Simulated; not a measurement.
**Electric field gradients in NaLaMgWO6**

The cell is a Materials Project structure (computed, not necessarily an observed phase).

Space group C2/m (No. 12); a = 7.8840, b = 7.9691, c = 7.9584 Å, β = 90.07°.

| site | Wyckoff | site symmetry | x | y | z |
| --- | --- | --- | --- | --- | --- |
| Na | 4h | 2 | 0.5000 | 0.7469 | 0.5000 |
| La | 4g | 2 | 0.5000 | 0.2538 | 0.0000 |
| Mg | 4i | m | 0.2519 | 0.0000 | 0.2562 |
| W | 4i | m | 0.7516 | 0.0000 | 0.2619 |
| O9 | 4i | m | 0.6977 | 0.0000 | 0.4897 |
| O10 | 4i | m | 0.4907 | 0.0000 | 0.8120 |
| O11 | 8j | 1 | 0.7486 | 0.2422 | 0.2289 |
| O12 | 4i | m | 0.9912 | 0.0000 | 0.2935 |
| O13 | 4i | m | 0.1932 | 0.0000 | 0.9942 |

One atom of each set is listed; the run and its k-mesh use a cell of 20 atoms with edges of 5.60, 5.60, 7.96 Å.

All values are calculated (DFT, PBE, plane waves and PAW, scalar-relativistic, 420 eV cutoff, Γ-centred 4×4×3 k-points, Fermi–Dirac smearing 0.02 eV), not measured.

V_zz is the principal component of the electric field gradient with the largest magnitude, η = (V_xx − V_yy)/V_zz and C_Q = eQV_zz/h.

Na-23: I = 3/2, Q = 104.0 mb; La-139: I = 7/2, Q = 206.0 mb; ²⁵Mg: I = 5/2, Q = 199.4 mb; O-17: I = 5/2, Q = -25.58 mb. Quadrupole moments are those of Pyykkö's year-2017 table.

```csv
site,atoms,first shell,V_zz (10²¹ V/m²),η,C_Q (MHz)
Na,2,12 O at 2.55–3.20 Å,-0.83,0.10,-2.09
La,2,12 O at 2.48–3.15 Å,-13.23,0.44,-65.9
Mg,2,6 O at 2.06–2.14 Å,-0.11,0.40,-0.514
W,2,6 O at 1.86–2.08 Å,-2.97,0.95,–
O9,2,"1 W at 1.86 Å, 1 Mg at 2.06 Å, angle 156°; also 4 Na at 2.55–3.09 Å",-1.17,0.86,0.726
O10,2,"1 W at 2.00 Å, 1 Mg at 2.10 Å, angle 148°; also 2 La at 2.52 Å, 2 Na at 3.20 Å",1.97,0.67,-1.22
O11,4,"1 W at 1.95 Å, 1 Mg at 2.07 Å, angle 166°; also 2 La at 2.68–2.69 Å, 2 Na at 2.92–2.93 Å",1.65,0.51,-1.02
O12,2,"1 W at 1.91 Å, 1 Mg at 2.08 Å, angle 164°; also 2 Na at 2.56 Å, 2 La at 3.05 Å",-1.16,0.34,0.716
O13,2,"1 W at 2.08 Å, 1 Mg at 2.14 Å, 2 La at 2.48 Å; also 2 La at 3.15 Å",2.31,0.05,-1.43
```

At O10 V_zz runs parallel to the line that joins its two neighbours (within 1°). At O13 V_zz points along its one bond to W (within 3°).

W has no stable isotope with a ground-state quadrupole moment in the table, so no C_Q is given.

The largest force is 0.9 eV/Å, so the atoms aren't at the calculated equilibrium and relaxing them would move these values. Without spin–orbit coupling the gradients at and beside W can be off by some per cent, at some sites by more. Where η is near 1 the sign of V_zz means little.

Timing: the run behind this (20 atoms in its input) took 56 s of wall time on one thread of Arm Neoverse V1. The command was `dft run input.yaml --threads 1 --pin off --max-ram 2560MiB --backend cpu --events-out ev --progress --plain --runs-dir out`. The host was shared with other jobs. The program was a development build.
